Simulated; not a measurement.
# BW (Cmcm): phonons with PBEsol

Aim: the phonons of BW with PBEsol.

Everything below comes from runs of the program. Logs are shortened: lines on timing, memory, paths and dates and some standing lists are left out, and cuts for length are marked.

### Step 1. The structure

The structure is orthorhombic, space group Cmcm (No. 63). The conventional cell has a = 3.162 Å, b = 8.482 Å, c = 3.095 Å, α = 90.00°, β = 90.00°, γ = 90.00°. Around W (site symmetry m2m) lie 7 B at 2.32 to 2.50 Å. B (site symmetry m2m) has 2 B at 1.86 Å as nearest neighbours.

The cell comes from a database or a generator and needn't be the stable form of this composition.

### Step 2. Phonons, PBEsol

input.yaml reads:

```yaml
crystal:
  lattice:
    - [1.58090606, -4.24111568, 0.0]
    - [1.58090606, 4.24111568, 0.0]
    - [0.0, 0.0, 3.0951265]
  atoms:
    - { symbol: W, position: [0.14461477, 0.85538523, 0.25] }
    - { symbol: W, position: [0.85538523, 0.14461477, 0.75] }
    - { symbol: B, position: [0.43897816, 0.56102184, 0.25] }
    - { symbol: B, position: [0.56102184, 0.43897816, 0.75] }
hamiltonian:
  xc: pbesol
  pseudopotentials: { kind: paw }
kpoints:
  mp_grid: { grid: [7, 7, 7] }
scf:
  occupations: { method: fermi_dirac, width: 0.05 }
phonons:
  method: dfpt
```

Potentials or basis: built-in PAW.

Launch:

```console
dft run input.yaml --threads 2 --pin off --max-ram 5632MiB --backend cpu --events-out ev --progress --plain --runs-dir out
```

What it wrote:

```text
Warning: RAYON_NUM_THREADS=2 ignored (pool sized by the plan → 2); use --threads N
zone centre: on kpoints.mp_grid the ground state, and the responses unless they are solved on pairs of k-points, stand on 64 of the mesh's 343 k-points, reduced under 4 symmetry operations, with k and −k counted as one. Each operation leaves every solved displacement unchanged or reverses it
Engine: dft, aarch64-unknown-linux-gnu
Pseudopotentials: kind: paw
Pseudopotential: W, paw, valence charge 14, recommended cutoff 420 eV (normal), W.paw
Pseudopotential: B, paw, valence charge 3, recommended cutoff 420 eV (normal), B.paw
Functional definition: PBEsol
  exchange = pbesol_x
  correlation = pbesol_c
Crystal: 4 atoms, lattice volume = 41.504 Å³
Basis set: ecut = 420 eV, 813 PW (Γ), exchange–correlation on 64×64×48 points (8 copies of the dense FFT grid, shifted against one another)
Bands: 21, of which v1, the nominal top of the filled ones, is band 17 counted from 1 (16 counted from 0)
Symmetry: 8 space group operations
k-points: 64 of 343 (irreducible under 4 space group operations, time reversal used)
Non-local potential: W, projectors of the file, l = 0: 3, l = 1: 2, l = 2: 2, l = 3: 1
Non-local potential: B, projectors of the file, l = 0: 2, l = 1: 2, l = 2: 1
PAW form: soft (Blöchl's): semilocal exchange-correlation on the pseudo side does not see the compensation charge
PAW frozen core: W, regenerated for the run's functional, and the local potential with it (the file was generated under x = pbe(κ = 0.804, μ = 0.2195149727645171), c = pbe(β = 0.06672455060314922))
PAW frozen core: B, regenerated for the run's functional, and the local potential with it (the file was generated under x = pbe(κ = 0.804, μ = 0.2195149727645171), c = pbe(β = 0.06672455060314922))
PAW one-centre angular grid: W, 590 points (default); XC on 64 Gauss nodes
PAW one-centre angular grid: B, 110 points (default); XC on 64 Gauss nodes
Initial density: superposition of atomic densities (neutral atoms: chi_scale 0, normalization atom), corrected by the library's trained network
Initial wavefunctions: pseudopotential atomic-orbital guess
Functional: x = pbesol(κ = 0.804, μ = 0.12345679012345678), c = pbesol(β = 0.046)
SCF iter   1: F=—  HF=-20820.136559 eV  |F-HF|=—  |Δ(HF+E_count)|=         —  Δρ=7.14e-3  dr2=3.27e-2  ethr=1.77e-3  ⟨swp⟩=5.7  Hψ=6380  notcnv=0
preconditioner: auto → Kerker (q_TF=auto, 2.639 Å⁻¹)  [metal: Δε(μ)=0.041 eV  Ē_g=7.483 eV  σ=0.050 eV  W_gap=0.20  n_scr=12 (ndim 8)  ℏωp=24.5 eV  f_vac=0.000  D(μ)=1.36/eV (n_scr^D=8)]
SCF iter   2: F=—  HF=-20820.129684 eV  |F-HF|=—  |Δ(HF+E_count)|=   6.87e-3  Δρ=3.36e-3  dr2=6.52e-3  ethr=9.62e-5  ⟨swp⟩=1.1  Hψ=1863  notcnv=0
SCF iter   3: F=—  HF=-20820.127990 eV  |F-HF|=—  |Δ(HF+E_count)|=   1.69e-3  Δρ=5.31e-4  dr2=1.03e-4  ethr=1.92e-5  ⟨swp⟩=2.0  Hψ=1906  notcnv=0
SCF iter   4: F=—  HF=-20820.127969 eV  |F-HF|=—  |Δ(HF+E_count)|=   2.16e-5  Δρ=6.88e-5  dr2=1.47e-6  ethr=3.04e-7  ⟨swp⟩=2.2  Hψ=2016  notcnv=0
SCF iter   5: F=—  HF=-20820.127969 eV  |F-HF|=—  |Δ(HF+E_count)|=   5.37e-7  Δρ=1.19e-5  dr2=9.75e-8  ethr=4.32e-9  ⟨swp⟩=2.0  Hψ=1989  notcnv=0
SCF iter   6: F=—  HF=-20820.127969 eV  |F-HF|=—  |Δ(HF+E_count)|=   2.12e-8  Δρ=1.77e-6  dr2=8.94e-10  ethr=2.87e-10  ⟨swp⟩=2.0  Hψ=1922  notcnv=0
SCF iter   7: F=—  HF=-20820.127969 eV  |F-HF|=—  |Δ(HF+E_count)|=  1.46e-11  Δρ=2.45e-7  dr2=1.33e-11  ethr=2.63e-12  ⟨swp⟩=2.1  Hψ=2090  notcnv=0
SCF iter   8: F=-20820.127969 eV  HF=-20820.127969 eV  |F-HF|=7.28e-12  |Δ(HF+E_count)|=  2.18e-11  Δρ=3.10e-8  dr2=3.01e-13  ethr=1.00e-12  ⟨swp⟩=5.8  Hψ=5642  notcnv=0
SCF 1 converged in 8 iterations: F = -20820.127969 eV  dr2 = 3.01e-13
DFPT response loops at Γ: preconditioner auto → Kerker (q_TF=auto, 2.639 Å⁻¹) (partly filled bands, converged f_vac=0.000); β = 1.00, the filter's whole step (`scf.mixing.beta` (0.50) is not read by the response loops under this deck's `scf.mixing.preconditioner`; to damp them name `kerker` or `kerker_dos`, under which they read `scf.mixing.beta`, and type it under 1.00, their step now; both keys bind the ground state too); Broyden in place of MSR1
SCF converged after 8 iterations
Free energy (F): -20820.127969 eV
Harris-Foulkes:  -20820.127969 eV  (|F-HF|=7.28e-12)
Internal energy: -20820.115929 eV  (E = F + TS)
E sigma→0 (E₀):  -20820.121949 eV
Entropy (-TS):   -0.012040 eV (-3.010 meV/atom)
Fermi energy:    21.602108 eV
--- Per-component energies (eV) ---
  E_band       = -128.714084
  E_kinetic    = 1006.376095
  E_local      = -1293.074434  (includes V_loc(G=0)·N_el)
  E_nonlocal   = 27.407020
  E_hartree    = 474.731683
  E_xc         = -598.095802
  E_vxc        = -558.256067  (∫ρ·V_xc dr)
  E_paw        = -17023.551884  (= ΣΔE_a)
  E_vpaw       = -260.629926  (= ΣTr[D̂ρ^β])
  E_aug_tail   = -0.000132  (compensation charges beyond the density's cutoff)
  E_ewald      = -3414.381481
  E_core_change = 0.473006  (= ΣΔE_core)
  E_smearing   = -0.012040  (= −TS)
  E_closure    = -0.000000  (closes the sum)
  Σ components = -20820.127969   (vs F -20820.127969, Δ=0.00e0)
--- Band table (eV; the first three rows and the last of 64) ---
  k-point 0: bands = ["-52.9218", "-52.8158", "-17.6200", "-17.2369", "-17.2268", "-17.0095", "-16.8245", "-16.8119", "7.4304", "12.6199", "16.0828", "16.5653", "16.9205", "17.0722", "18.7817", "20.3114", "20.8937", "21.6060", "22.7787", "22.7807", "23.8568"]
  k-point 1: bands = ["-52.9142", "-52.8187", "-17.5785", "-17.2703", "-17.2195", "-17.0144", "-16.9031", "-16.8425", "7.7771", "12.9416", "15.3245", "16.6939", "16.8336", "17.3467", "18.4013", "19.4117", "20.8908", "21.9940", "22.6964", "22.9135", "23.7573"]
  k-point 2: bands = ["-52.8942", "-52.8281", "-17.4692", "-17.3560", "-17.1741", "-17.0810", "-17.0317", "-16.9342", "8.7362", "13.3653", "14.1432", "16.3245", "17.2849", "17.5442", "17.7036", "17.8887", "21.5295", "22.8893", "23.0713", "23.3603", "24.0395"]
  k-point 63: bands = ["-52.8623", "-52.8513", "-17.6463", "-17.6135", "-17.1329", "-17.0524", "-16.8919", "-16.8581", "10.4439", "11.6353", "14.9834", "16.2577", "17.4760", "17.7743", "17.7964", "18.6771", "20.0767", "21.3159", "21.4326", "22.3174", "23.6230"]
--- Phonons (Γ-DFPT): 6 representative perturbations + reference, on 64 of 343 k-points (Σ response iterations 18) ---
  k mesh reduced under 4 symmetry operations, with k and −k counted as one. Each operation leaves every solved displacement unchanged or reverses it
  ASR residual: 3.551e-4 → 0.000e0 eV/Å²; symmetrization residual: 7.755e-6 eV/Å²
  ASR residual per site (eV/Å²): 3.55e-4 3.55e-4 9.89e-6 9.89e-6
  Γ frequencies (cm⁻¹): 0.00 0.00 0.00 154.92 163.09 216.41 474.79 485.24 555.60 580.01 591.31 670.78
  non-analytic LO–TO correction: not included (Born effective charges unavailable; polar crystals: no LO–TO splitting at Γ)
```

Run time: 24 s. Hardware: 2 threads of Arm Neoverse V1, shared host; peak memory 0.51 GiB.

What came out:

| Quantity | Value |
| --- | --- |
| Free energy | -20820.1280 eV |
| Band gap on the k mesh | none (metal or under the smearing width) |
| Highest phonon frequency at Γ | 671 cm⁻¹ |

Phonon frequencies in cm⁻¹ (negative: imaginary):
| q point | frequencies |
| --- | --- |
| (0.000, 0.000, 0.000) | 0 0 0 155 163 216 475 485 556 580 591 671 |

Caveat: the PAW data sets come from PBE, with cores solved anew for the run's functional, which leaves a small shift of forces and pressure. The run has no spin-orbit coupling, so splittings on W are missing.
